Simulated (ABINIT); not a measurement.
# Sn (Fd-3m) in ABINIT: further runs

Aim: see how the results for Sn move with the level of theory and the settings. Levels: RPBE, SOGGA, PBE, LDA-Teter. Tasks: equation of state, band structure.

Everything below comes from runs of ABINIT 10.8.3 (patched build). Logs are shortened: lines on timing, memory, paths and dates and some standing lists are left out, and cuts for length are marked. The log counts tension as positive stress, the text compression.

## (1) The crystal as given

It takes space group Fd-3m (No. 227, cubic). Conventional cell: a = 6.467 Å, b = 6.467 Å, c = 6.467 Å, α = 90.00°, β = 90.00°, γ = 90.00°. Around Sn (site symmetry -43m) lie 4 Sn at 2.80 Å.

This isn't the form of Sn at room conditions, which is tetragonal (white tin).

## (2) Equation of state, RPBE

run.abi reads:

```
# Datasets: one volume each
ndtset 7
getwfk -1
scalecart1 3*0.9795861087
scalecart2 3*0.9864848297
scalecart3 3*0.9932883884
scalecart4 3*1.0000000000
scalecart5 3*1.0066227096
scalecart6 3*1.0131594038
scalecart7 3*1.0196128224

# Pseudopotentials
pp_dirpath "./"
pseudos "Sn.GGA_PBE-JTH.xml"

# Structure
acell 3*1.0
rprim
     0.0000000000     6.1101323590     6.1101323590
     6.1101323590     0.0000000000     6.1101323590
     6.1101323590     6.1101323590     0.0000000000
ntypat 1
znucl 50
natom 2
typat 1 1
xred
     0.7500000000     0.7500000000     0.7500000000
     0.5000000000     0.5000000000     0.5000000000

# Plane-wave basis
ecut 15.0
pawecutdg 30.0

# k points
kptopt 1
ngkpt 7 7 7
nshiftk 1
shiftk 0.0 0.0 0.0

# Exchange and correlation
ixc 15

# Bands and occupations
nband 18
occopt 3
tsmear 0.05 eV

# SCF cycle
nstep 100
tolvrs 1.0e-9

# Output
iomode 3
prtwf 1
prtden 0
prteig 0
prtebands 0
enunit 1
```

Potentials or basis: JTH PAW PBE v2.0.

Command:

```
abinit run.abi > log 2>&1
```

run.abo:

```text
.Version 10.8.3 of ABINIT
 DATASET    1 : space group Fd -3 m (#227); Bravais cF (face-center cubic)
================================================================================
 Values of the parameters that define the memory need for DATASET  1.
     intxc =       0    ionmov =       0      iscf =      17    lmnmax =      18
     lnmax =       6     mgfft =      30  mpssoang =       3    mqgrid =    3001
     natom =       2  nloc_mem =       2    nspden =       1   nspinor =       1
    nsppol =       1      nsym =      48    n1xccc =       1    ntypat =       1
    occopt =       3   xclevel =       2
       mpw =        1209          nfft =       27000          nkpt =          20
 PAW method is used; the additional fine FFT grid is defined by:
   mgfftf=        45    nfftf =     91125
================================================================================
================================================================================
[... 71 lines left out ...]
 DATASET    7 : space group Fd -3 m (#227); Bravais cF (face-center cubic)
================================================================================
 Values of the parameters that define the memory need for DATASET  7.
     intxc =       0    ionmov =       0      iscf =      17    lmnmax =      18
     lnmax =       6     mgfft =      32  mpssoang =       3    mqgrid =    3001
     natom =       2  nloc_mem =       2    nspden =       1   nspinor =       1
    nsppol =       1      nsym =      48    n1xccc =       1    ntypat =       1
    occopt =       3   xclevel =       2
       mpw =        1356          nfft =       32768          nkpt =          20
 PAW method is used; the additional fine FFT grid is defined by:
   mgfftf=        45    nfftf =     91125
================================================================================
================================================================================

--------------------------------------------------------------------------------
------------- Echo of variables that govern the present computation ------------
--------------------------------------------------------------------------------
 -outvars: echo values of preprocessed input variables --------
            acell      1.0000000000E+00  1.0000000000E+00  1.0000000000E+00 Bohr
              amu      1.18710000E+02
             ecut      1.50000000E+01 Hartree
           enunit           1
           getwfk          -1
              ixc          15
           jdtset        1    2    3    4    5    6    7
         kptrlatt        7    0    0      0    7    0      0    0    7
          kptrlen1     5.92524447E+01
          kptrlen2     5.96697292E+01
          kptrlen3     6.00812576E+01
          kptrlen4     6.04872243E+01
          kptrlen5     6.08878137E+01
          kptrlen6     6.12832002E+01
          kptrlen7     6.16735495E+01
[... 72 lines left out ...]
                       6.1905380580E+00  6.1905380580E+00  6.1905380580E+00
            xcart7     9.3449539497E+00  9.3449539497E+00  9.3449539497E+00
                       6.2299692998E+00  6.2299692998E+00  6.2299692998E+00
             xred      7.5000000000E-01  7.5000000000E-01  7.5000000000E-01
                       5.0000000000E-01  5.0000000000E-01  5.0000000000E-01
            znucl       50.00000

================================================================================

 chkinp: Checking input parameters for consistency, jdtset=   1.

 chkinp: Checking input parameters for consistency, jdtset=   2.
[... 40 lines left out ...]
 getcut: wavevector=  0.0000  0.0000  0.0000  ngfft=  45  45  45
         ecut(hartree)=     30.000   => boxcut(ratio)=   2.10823

--- Pseudopotential description ------------------------------------------------
- pspini: atom type   1  psp file is ./Sn.GGA_PBE-JTH.xml
 Pseudopotential format is: paw10
 basis_size (lnmax)=  6 (lmn_size= 18), orbitals=   0   0   1   1   2   2
 Spheres core radius: rc_sph= 2.51086398
 Shapefunction is BESSEL type: shapef(r,l)=aa(1,l)*jl(q(1,l)*r)+aa(2,l)*jl(q(2,l)*r)
 Radius for shape functions =  1.40702157
 Compensation charge density is not taken into account in XC energy/potential

   1.44039359E+03                                ecore*ucvol(ha*bohr**3)
--------------------------------------------------------------------------------

[... 1226 lines left out ...]
-Cartesian components of stress tensor (GPa)         [Pressure=  2.2336E+00 GPa]
- sigma(1 1)= -2.23363015E+00  sigma(3 2)=  0.00000000E+00
- sigma(2 2)= -2.23363015E+00  sigma(3 1)=  0.00000000E+00
- sigma(3 3)= -2.23363015E+00  sigma(2 1)=  0.00000000E+00

== END DATASET(S) ==============================================================
================================================================================

 -outvars: echo values of variables after computation  --------
            acell      1.0000000000E+00  1.0000000000E+00  1.0000000000E+00 Bohr
           etotal1    -1.3932576540E+02
           etotal2    -1.3932838495E+02
           etotal3    -1.3933058640E+02
           etotal4    -1.3933240673E+02
           etotal5    -1.3933388732E+02
           etotal6    -1.3933505018E+02
           etotal7    -1.3933592892E+02
            fcart1     4.4986882610E-28  2.6992129566E-28  2.6992129566E-28
                      -4.4986882610E-28 -2.6992129566E-28 -2.6992129566E-28
            fcart2     2.7920174208E-29 -5.5840348416E-30 -6.1424383258E-29
                      -2.7920174208E-29  5.5840348416E-30  6.1424383258E-29
            fcart3     2.2183147308E-29  2.8025969286E-45  2.2183147308E-29
                      -2.2183147308E-29 -1.4012984643E-45 -2.2183147308E-29
            fcart4     1.3220557583E-28  0.0000000000E+00 -8.8137050556E-29
                      -1.3220557583E-28 -5.6051938573E-45  8.8137050556E-29
            fcart5    -5.1987078444E-29 -4.1042430351E-29  9.5765670818E-29
                       5.1987078444E-29  4.1042430351E-29 -9.5765670818E-29
[... 38 lines left out ...]
                       0.0000000000E+00  0.0000000000E+00  0.0000000000E+00
           xangst1     4.7510065341E+00  4.7510065341E+00  4.7510065341E+00
                       3.1673376894E+00  3.1673376894E+00  3.1673376894E+00
           xangst2     4.7844654289E+00  4.7844654289E+00  4.7844654289E+00
                       3.1896436192E+00  3.1896436192E+00  3.1896436192E+00
           xangst3     4.8174627851E+00  4.8174627851E+00  4.8174627851E+00
                       3.2116418568E+00  3.2116418568E+00  3.2116418568E+00
           xangst4     4.8500141967E+00  4.8500141967E+00  4.8500141967E+00
                       3.2333427978E+00  3.2333427978E+00  3.2333427978E+00
           xangst5     4.8821344323E+00  4.8821344323E+00  4.8821344323E+00
                       3.2547562882E+00  3.2547562882E+00  3.2547562882E+00
           xangst6     4.9138374919E+00  4.9138374919E+00  4.9138374919E+00
                       3.2758916613E+00  3.2758916613E+00  3.2758916613E+00
           xangst7     4.9451366638E+00  4.9451366638E+00  4.9451366638E+00
                       3.2967577758E+00  3.2967577758E+00  3.2967577758E+00
             xred      7.5000000000E-01  7.5000000000E-01  7.5000000000E-01
                       5.0000000000E-01  5.0000000000E-01  5.0000000000E-01
 Calculation completed.
```

Wall time 98 s (1 thread of Arm Neoverse V1, shared host); peak memory 0.14 GiB.

Results:

```yaml
Equilibrium_volume: "38.08 Å³/atom (rough: see the caveat)"
Bulk_modulus: 35 GPa (rough)
```

Energy against volume, from the lowest point:
| volume (Å³/atom) | energy (meV/atom) |
| --- | --- |
| 31.775 | 138.28 |
| 32.451 | 102.64 |
| 33.127 | 72.69 |
| 33.803 | 47.92 |
| 34.479 | 27.78 |
| 35.155 | 11.96 |
| 35.831 | 0.00 |

Caveat: the cutoff is too short for stress, so the log's stress isn't used; pressures at fixed basis lie under the slope of the energies; the minimum lies near or beyond the end of the volumes run; the PAW data sets were made with another functional, which shifts forces and pressure a little.

## (3) Equation of state, SOGGA

Changes to run.abi since step 2:

```diff
@@ -13,3 +13,3 @@
 pp_dirpath "./"
-pseudos "Sn.GGA_PBE-JTH.xml"
+pseudos "Sn.GGA_PBE-JTH_sp.xml"
 
@@ -40,8 +40,8 @@
 # Exchange and correlation
-ixc 15
+ixc -150130
 
 # Bands and occupations
-nband 18
+nband 8
 occopt 3
-tsmear 0.05 eV
+tsmear 0.00183747
 
@@ -57,2 +57,2 @@
 prtebands 0
-enunit 1
+enunit 2
```

Potentials or basis: JTH PAW PBE v2.0 sp.

Command:

```
abinit run.abi > log 2>&1
```

It took 80 s on 1 thread of Arm Neoverse V1, shared host; peak memory 0.14 GiB.

It converged, with:

```yaml
Equilibrium_volume: 34.72 Å³/atom
Bulk_modulus: 43 GPa
Pressure_derivative_of_the_bulk_modulus: 4.9
```

Energy against volume, from the lowest point:
```tsv
volume (Å³/atom)	energy (meV/atom)
31.775	40.03
32.451	22.72
33.127	10.63
33.803	3.22
34.479	0.00
35.155	0.48
35.831	4.27
```

Caveat: the cutoff is too short for stress, so the log's stress isn't used; pressures at fixed basis lie under the slope of the energies; the PAW data sets were made with another functional, which shifts forces and pressure a little; this set keeps more shells in the core, which shifts pressures and gaps; the atomic spheres overlap. Zero-point motion and thermal expansion aren't in these numbers.

## (4) Band structure, PBE, spin-orbit coupling, no magnetisation

run.abi reads:

```
# Datasets: ground state, then fixed potential
ndtset 2

# Pseudopotentials
pp_dirpath "./"
pseudos "Sn.GGA_PBE-JTH_sp.xml"

# Structure
acell 4.5726372396 4.5726372396 4.5726372396 Angstrom
rprim
     0.0000000000     0.7071067812     0.7071067812
     0.7071067812     0.0000000000     0.7071067812
     0.7071067812     0.7071067812     0.0000000000
ntypat 1
znucl 50
natom 2
typat 1 1
xred
     0.7500000000     0.7500000000     0.7500000000
     0.5000000000     0.5000000000     0.5000000000

# Plane-wave basis
ecut 15.0
pawecutdg 30.0

# Exchange and correlation
ixc 11

# Bands and occupations
occopt 3
tsmear 0.05 eV

# Spin
nspinor 2
nspden 1
pawspnorb 1

# SCF cycle
nstep 100

# Output
iomode 3
prtwf 0
prteig 0
prtebands 0
enunit 1
prtden1 1

# Dataset 1
kptopt1 4
ngkpt1 7 7 7
nshiftk1 1
shiftk1 0.0 0.0 0.0
nband1 16
tolvrs1 1.0e-9

# Dataset 2: bands along G-X-W-K-G-L-U-W-L-K
iscf2 -2
getden2 1
nband2 24
nbdbuf2 2
tolwfr2 1.0e-12
kptopt2 -9
ndivsm2 5
prteig2 1
kptbounds2
     0.0000000000     0.0000000000     0.0000000000
     0.5000000000     0.0000000000     0.5000000000
     0.5000000000     0.2500000000     0.7500000000
     0.3750000000     0.3750000000     0.7500000000
     0.0000000000     0.0000000000     0.0000000000
     0.5000000000     0.5000000000     0.5000000000
     0.6250000000     0.2500000000     0.6250000000
     0.5000000000     0.2500000000     0.7500000000
     0.5000000000     0.5000000000     0.5000000000
     0.3750000000     0.3750000000     0.7500000000
```

Command:

```
abinit run.abi > log 2>&1
```

Wall time 1.8 min (1 thread of Arm Neoverse V1, shared host); peak memory 0.18 GiB.

Results (log left out):

| Property | Result |
| --- | --- |
| Free energy | -195.8489 eV |
| Band gap on the k mesh | none (metal or under the smearing width) |

Levels at the corners of the path, in eV from the Fermi level:
```tsv
point	band 5	band 6	band 7	band 8	band 9	band 10	band 11	band 12
Γ	-0.39	-0.39	0.29	0.29	0.29	0.29	1.84	1.84
X	-2.52	-2.52	-2.52	-2.52	0.78	0.78	0.78	0.78
W	-3.21	-3.21	-3.03	-3.03	3.31	3.31	3.62	3.62
K	-3.46	-3.46	-2.16	-2.16	1.07	1.07	3.39	3.39
Γ	-0.39	-0.39	0.29	0.29	0.29	0.29	1.84	1.84
L	-1.37	-1.37	-0.95	-0.95	0.01	0.01	3.11	3.11
U	-3.46	-3.46	-2.16	-2.16	1.07	1.07	3.39	3.39
W	-3.21	-3.21	-3.03	-3.03	3.31	3.31	3.62	3.62
L	-1.37	-1.37	-0.95	-0.95	0.01	0.01	3.11	3.11
K	-3.46	-3.46	-2.16	-2.16	1.07	1.07	3.39	3.39
```

Caveat: the cutoff is too short for stress, so the log's stress isn't used; this set keeps more shells in the core, which shifts pressures and gaps; the atomic spheres overlap.

## (5) Band structure, LDA-Teter

Changes to run.abi since step 4:

```diff
@@ -5,6 +5,6 @@
 pp_dirpath "./"
-pseudos "Sn.GGA_PBE-JTH_sp.xml"
+pseudos "Sn.LDA_PW-JTH.xml"
 
 # Structure
-acell 4.5726372396 4.5726372396 4.5726372396 Angstrom
+acell 8.64103205 8.64103205 8.64103205
 rprim
@@ -26,3 +26,3 @@
 # Exchange and correlation
-ixc 11
+ixc 1
 
@@ -30,8 +30,3 @@
 occopt 3
-tsmear 0.05 eV
-
-# Spin
-nspinor 2
-nspden 1
-pawspnorb 1
+tsmear 0.00183747
 
@@ -45,3 +40,2 @@
 prtebands 0
-enunit 1
 prtden1 1
@@ -49,3 +43,3 @@
 # Dataset 1
-kptopt1 4
+kptopt1 1
 ngkpt1 7 7 7
@@ -53,3 +47,3 @@
 shiftk1 0.0 0.0 0.0
-nband1 16
+nband1 18
 tolvrs1 1.0e-9
@@ -59,3 +53,3 @@
 getden2 1
-nband2 24
+nband2 22
 nbdbuf2 2
@@ -63,3 +57,3 @@
 kptopt2 -9
-ndivsm2 5
+ndivsm2 6
 prteig2 1
```

Potentials or basis: JTH PAW LDA v2.0.

Command:

```
abinit run.abi > log 2>&1
```

run.abo:

```text
.Version 10.8.3 of ABINIT
 DATASET    1 : space group Fd -3 m (#227); Bravais cF (face-center cubic)
================================================================================
 Values of the parameters that define the memory need for DATASET  1.
     intxc =       0    ionmov =       0      iscf =      17    lmnmax =      18
     lnmax =       6     mgfft =      32  mpssoang =       3    mqgrid =    3001
     natom =       2  nloc_mem =       2    nspden =       1   nspinor =       1
    nsppol =       1      nsym =      48    n1xccc =       1    ntypat =       1
    occopt =       3   xclevel =       1
       mpw =        1283          nfft =       32768          nkpt =          20
 PAW method is used; the additional fine FFT grid is defined by:
   mgfftf=        45    nfftf =     91125
================================================================================
================================================================================

 DATASET    2 : space group Fd -3 m (#227); Bravais cF (face-center cubic)
================================================================================
 Values of the parameters that define the memory need for DATASET  2.
     intxc =       0    ionmov =       0      iscf =      -2    lmnmax =      18
     lnmax =       6     mgfft =      32  mpssoang =       3    mqgrid =    3001
     natom =       2  nloc_mem =       2    nspden =       1   nspinor =       1
    nsppol =       1      nsym =      48    n1xccc =       1    ntypat =       1
    occopt =       3   xclevel =       1
       mpw =        1303          nfft =       32768          nkpt =         103
[... 1568 lines left out ...]
  -0.61870   -0.61788   -0.15449   -0.08731    0.03669    0.09074    0.20392    0.30726
   0.33838    0.34207    0.41003    0.45027    0.50055    0.56523
 kpt# 101, nband= 22, wtk=  1.00000, kpt=  0.4000  0.4000  0.7000 (reduced coord)
  -0.63843   -0.63756   -0.63259   -0.62858   -0.62840   -0.62778   -0.62618   -0.62396
  -0.61862   -0.61778   -0.14827   -0.09283    0.03237    0.08646    0.20119    0.30744
   0.34082    0.35626    0.40494    0.44873    0.52450    0.56923
 kpt# 102, nband= 22, wtk=  1.00000, kpt=  0.3875  0.3875  0.7250 (reduced coord)
  -0.63846   -0.63760   -0.63246   -0.62866   -0.62815   -0.62761   -0.62657   -0.62405
  -0.61857   -0.61774   -0.14202   -0.09904    0.03095    0.08278    0.19848    0.29482
   0.35589    0.36918    0.40241    0.45012    0.54703    0.56999
 kpt# 103, nband= 22, wtk=  1.00000, kpt=  0.3750  0.3750  0.7500 (reduced coord)
  -0.63843   -0.63761   -0.63241   -0.62922   -0.62787   -0.62710   -0.62681   -0.62409
  -0.61856   -0.61775   -0.13714   -0.10422    0.03210    0.07981    0.19626    0.28052
   0.36822    0.37936    0.40653    0.45572    0.55619    0.57464

== END DATASET(S) ==============================================================
================================================================================

 -outvars: echo values of variables after computation  --------
            acell      8.6410320500E+00  8.6410320500E+00  8.6410320500E+00 Bohr
           etotal1    -1.3973664209E+02
            fcart1     1.8729123243E-28 -1.2118844451E-28 -5.5085656597E-29
                      -1.8729123243E-28  1.2118844451E-28  5.5085656597E-29
            rprim      0.0000000000E+00  7.0710678120E-01  7.0710678120E-01
                       7.0710678120E-01  0.0000000000E+00  7.0710678120E-01
                       7.0710678120E-01  7.0710678120E-01  0.0000000000E+00
           strten1    -3.9147164186E-06 -3.9147164186E-06 -3.9147164186E-06
                       0.0000000000E+00  0.0000000000E+00  0.0000000000E+00
           xangst      4.8500141968E+00  4.8500141968E+00  4.8500141968E+00
                       3.2333427979E+00  3.2333427979E+00  3.2333427979E+00
             xred      7.5000000000E-01  7.5000000000E-01  7.5000000000E-01
                       5.0000000000E-01  5.0000000000E-01  5.0000000000E-01
 Calculation completed.
```

It took 65 s on 1 thread of Arm Neoverse V1, shared host; peak memory 0.12 GiB.

Results:

- Free energy: -3802.4277 eV
- Band gap on the k mesh: none (metal or under the smearing width)
- Valence electrons inside the program's atomic spheres: Sn 12.02, 12.06 (radii [1.3287] Å)

Levels at the corners of the path, in eV from the Fermi level:
| point | band 12 | band 13 | band 14 | band 15 | band 16 | band 17 |
| --- | --- | --- | --- | --- | --- | --- |
| Γ | -0.70 | 0.21 | 0.21 | 0.21 | 2.27 | 2.27 |
| X | -7.52 | -2.38 | -2.38 | 0.87 | 0.87 | 7.83 |
| W | -7.46 | -2.98 | -2.98 | 3.50 | 3.50 | 4.12 |
| K | -7.03 | -3.32 | -2.02 | 1.15 | 3.44 | 5.83 |
| Γ | -0.70 | 0.21 | 0.21 | 0.21 | 2.27 | 2.27 |
| L | -6.29 | -1.02 | -1.02 | 0.00 | 3.35 | 3.35 |
| U | -7.03 | -3.32 | -2.02 | 1.15 | 3.44 | 5.83 |
| W | -7.46 | -2.98 | -2.98 | 3.50 | 3.50 | 4.12 |
| L | -6.29 | -1.02 | -1.02 | 0.00 | 3.35 | 3.35 |
| K | -7.03 | -3.32 | -2.02 | 1.15 | 3.44 | 5.83 |

Caveat: the cutoff is too short for stress, so the log's stress isn't used; spin-orbit coupling is left out, which moves the levels of the heavy elements.

## (6) Overview

```csv
task,level,potentials or basis,spin,gap on the mesh (eV)
equation of state,RPBE,JTH PAW PBE v2.0,off,-
equation of state,SOGGA,JTH PAW PBE v2.0 sp,off,-
band structure,PBE,JTH PAW PBE v2.0 sp,"SOC, no magnetisation",none
band structure,LDA-Teter,JTH PAW LDA v2.0,off,none
```

Alike in all rows: cell as given; k mesh 7 × 7 × 7; cutoff (eV) 408; smearing fermi-dirac 0.05 eV.

Caveats: pressures at fixed basis lie under the slope of the energies (some runs); the PAW data sets were made with another functional, which shifts forces and pressure a little (some runs); this set keeps more shells in the core, which shifts pressures and gaps (some runs); the atomic spheres overlap (some runs); the minimum lies near or beyond the end of the volumes run (some runs); spin-orbit coupling is left out, which moves the levels of the heavy elements (some runs).

Absolute energies hang on the potentials; compare differences alone.
